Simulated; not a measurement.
## SiC with vanadium replacing C — gradients and hyperfine constants around a point defect

Defect: vanadium replacing C, neutral cell, 32 atoms; a supercell of SiC (wurtzite type, P6_3mc) built from a structure deposited in the COD, with the ions relaxed around the defect (PBE).

```
Si V C
1.0
     6.15200    0.00000    0.00000
    -3.07600    5.32779    0.00000
     0.00000    0.00000   10.09600
Si V C
16 1 15
Direct
  0.10209 0.30102 0.97022
  0.17220 0.33627 0.50455
  0.15567 0.82793 0.00892
  0.16439 0.83234 0.51338
  0.65154 0.33015 0.00256
  0.67441 0.33430 0.50251
  0.65148 0.82166 0.00257
  0.67444 0.84047 0.50255
  0.33613 0.14580 0.27376
  0.32892 0.16608 0.75409
  0.33636 0.69085 0.27383
  0.32892 0.66311 0.75411
  0.88573 0.19313 0.23680
  0.81628 0.15832 0.74472
  0.82880 0.66459 0.25641
  0.82923 0.66479 0.75512
  0.35811 0.42929 0.13354
  0.15843 0.32937 0.69335
  0.15934 0.82978 0.19664
  0.16172 0.83100 0.69834
  0.66794 0.33074 0.19028
  0.66214 0.33508 0.68928
  0.66814 0.83780 0.19029
  0.66218 0.82741 0.68930
  0.33757 0.16120 0.45484
  0.31259 0.16068 0.94319
  0.33765 0.67671 0.45488
  0.31243 0.65192 0.94319
  0.84718 0.17380 0.43572
  0.77873 0.13949 0.92679
  0.83448 0.66740 0.44300
  0.82658 0.66347 0.94127
```

Atom numbers follow the list; atoms alike are taken as one site, whose name carries the number of the first.

The defect sits at fractional position (0.3581, 0.4293, 0.1335).

Computed with an electronic-structure code: DFT, PBE, plane waves and PAW, scalar-relativistic, collinear spin, 420 eV cutoff, Γ-centred 4×4×2 k-points, Fermi–Dirac smearing 0.01 eV. Start moments as typed (μB): 1 on each V, none on the rest.

V_zz is the principal component of the electric field gradient with the largest magnitude, η = (V_xx − V_yy)/V_zz and C_Q = eQV_zz/h.

Moments used: Q(51V) = -52.00 mb. A dash for C_Q marks nuclei without such a moment.

A_iso = (2μ₀/3) g_e μB g_N μN ρ_s(0)/(2S h), the Fermi-contact part, from the all-electron spin density at the nucleus; none is given for heavy atoms that carry spin.

The last gradient column comes from a run on the pure host: its own cell of 4 atoms at the same lattice, PBE, 12×12×7 k-points, ions relaxed with PBE. Small differences can come from the two k-meshes. Its pressure is 3 GPa.

Task: What gradients do the nuclei at and around the defect feel?

Result: The cell carries 1 unpaired electron (S = 1/2).

```
site  atoms alike  distance (Å)  V_zz (10²¹ V/m²)     η  C_Q (MHz)  V_zz (η) in the pure host  m (μB)   A_iso (MHz)
   V            1          0.00             -5.04  0.23       6.33              C 0.20 (0.00)    0.59   -30.2 (51V)
 Si1            1          2.14             -6.64  0.04          –                0.34 (0.00)    0.00   22.8 (29Si)
 Si9            2          2.20              5.03  0.80          –                0.34 (0.00)    0.00   17.6 (29Si)
 C21            2          2.34              1.14  0.32          –                0.20 (0.00)    0.01    -0.1 (13C)
 C26            2          2.46              0.61  0.66          –                0.20 (0.00)    0.00    -3.3 (13C)
 Si7            1          2.54              1.05  0.94          –                0.34 (0.00)    0.00    1.2 (29Si)
 Si5            1          2.55              1.04  0.94          –                0.34 (0.00)    0.00    1.2 (29Si)
Si13            1          2.72             -2.10  0.19          –                0.34 (0.00)   -0.01   34.3 (29Si)
Si15            1          2.80              0.15  0.91          –                0.34 (0.00)    0.00   -6.1 (29Si)
 C32            1          3.16             -0.22  0.45          –                0.20 (0.00)    0.01     9.3 (13C)
 C19            1          3.31              0.98  0.44          –                0.20 (0.00)    0.02    12.3 (13C)
 Si3            1          3.49             -0.48  0.37          –                0.34 (0.00)    0.00  -25.8 (29Si)
 Si4            1          5.02             -0.27  0.81          –                0.34 (0.00)    0.00    0.4 (29Si)
 C20            1          5.46             -0.29  0.46          –                0.20 (0.00)    0.00     0.4 (13C)
```

The nearest sites are listed, then the nearest (where missing) and the farthest of each element: 14 of 28 sites, with |V_zz| up to 1.64 on the others.

Against the pure host, among the host's own atoms, the gradient tensor moves most on Si1 at 2.14 Å, by 6.64 along its most changed direction (V_zz from 0.34 to -6.64, now along another axis); on C20, the farthest listed (5.46 Å), it moves by 0.39. On Si1, Si9, C21, Si7, Si5, Si13, Si15, C32, Si4 and C20 the largest value lies along another axis than in the host, so the two V_zz can't be compared directly.

The impurity has 3 Si at 2.14–2.20 Å, 4 C at 2.34–2.46 Å. It stands 1.2 Å off the host's site.

The defect repeats with the cell of 32 atoms, so it feels its images. C19, Si3, Si4 and C20 lie about as near to a second image as to the first, so V_zz and η there (zeros too) aren't those beside a lone defect. The centre was started off its lattice site, so that it could distort. The gap on the mesh is only 0.19 eV, so the electronic state itself may be unsound. With a gap of 0.2 eV on this mesh, small gradients can still move by 0.1 × 10²¹ V/m² or more as the k-mesh gets denser. The cell keeps the host's lattice, and with the defect in it the PBE pressure is 9 GPa. Where η is near 1 the sign of V_zz means little. Semilocal functionals spread defect spins too far and underestimate core polarisation. Measured constants also hold orbital terms, which on transition-metal ions can be as large as the contact part and opposite in sign. On V A_iso is a small difference of large parts, and can be wrong severalfold and even in sign.

Cost: of two timed runs behind this (inputs of 4 to 32 atoms), the shorter needed 25 s of wall time and the longer 8.8 min, on 1 to 4 threads of Arm Neoverse N1 or Arm Neoverse V1. Launch command of the longer: `dft run input.yaml --threads 4 --pin off --max-ram 8192MiB --backend cpu --events-out ev --progress --plain --runs-dir out`. The machines were shared with other jobs. The program was a development build.
